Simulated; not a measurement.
## Gradients around a point defect in LiBr with a Br vacancy

Defect: a Br vacancy, cell charge +1, 53 atoms; a supercell of LiBr (rock salt type, Fm-3m) built from a Materials Project structure (computed, not necessarily an observed phase), with all atoms left at the host's positions.

Space group Fm-3m (No. 225); a = 16.3361 Å.

```csv
site,Wyckoff,site symmetry,x,y,z
Li1,32f,.3m,0.3333,0.8333,0.8333
Li2,24e,4m.m,0.5000,0.0000,0.8333
Li6,48h,m.m2,0.8333,0.1667,0.0000
Li27,4a,m-3m,0.0000,0.5000,0.5000
Br28,48i,m.m2,0.6667,0.1667,0.0000
Br31,32f,.3m,0.8333,0.1667,0.1667
Br41,24e,4m.m,0.0000,0.5000,0.3333
```

One atom of each set is listed; the run and its k-mesh use a cell of 53 atoms with edges of 11.55, 11.55, 11.55 Å.

The vacancy sits at fractional position (0.5000, 0.0000, 0.0000).

The numbers come from a DFT calculation (PBE, plane waves and PAW, scalar-relativistic, 420 eV cutoff, Γ-centred 2×2×2 k-points, Fermi–Dirac smearing 0.01 eV, cell charge +1).

V_zz is the principal component of the electric field gradient with the largest magnitude, η = (V_xx − V_yy)/V_zz and C_Q = eQV_zz/h.

Moments used: Q(7Li) = -40.10 mb; Q(79Br) = 308.7 mb.

**Question.** What gradients do the nuclei at and around the defect feel?

**Answer.** The run is not spin-polarised.

```csv
site,atoms alike,distance (Å),V_zz (10²¹ V/m²),η,C_Q (MHz)
Li2,6,2.72,0.12,0.00,-0.120
Br28,12,3.85,5.46,0.00,40.7
Li1,8,4.72,<0.005,–,≈0
Br41,6,5.45,0.51,0.00,3.81
Li6,12,6.09,-0.012,0.63,0.012
Br31,8,6.67,-0.91,0.00,-6.79
Li27,1,8.17,0.00,–,0
```

In the pure host every site is cubic and has no gradient, so all of these come from the defect and its images; values under about 0.05 can also be numerical noise.

The defect repeats with the cell of 53 atoms, so it feels its images. Li6, Br31 and Li27 lie about as near to a second image as to the first, so V_zz and η there (zeros too) aren't those beside a lone defect. A uniform background compensates the cell's charge. The neighbours have not yet relaxed around the defect (largest force 0.66 eV/Å), and relaxing can change the values around it severalfold.

Hardware: 1 thread of Arm Neoverse V1 (aarch64; 8 cores open to the job, memory cap 3.0 GiB, no GPU), a shared host with a load of 0.3 a core. Wall time 75 s, CPU time 75 s, peak memory 1.6 GiB.
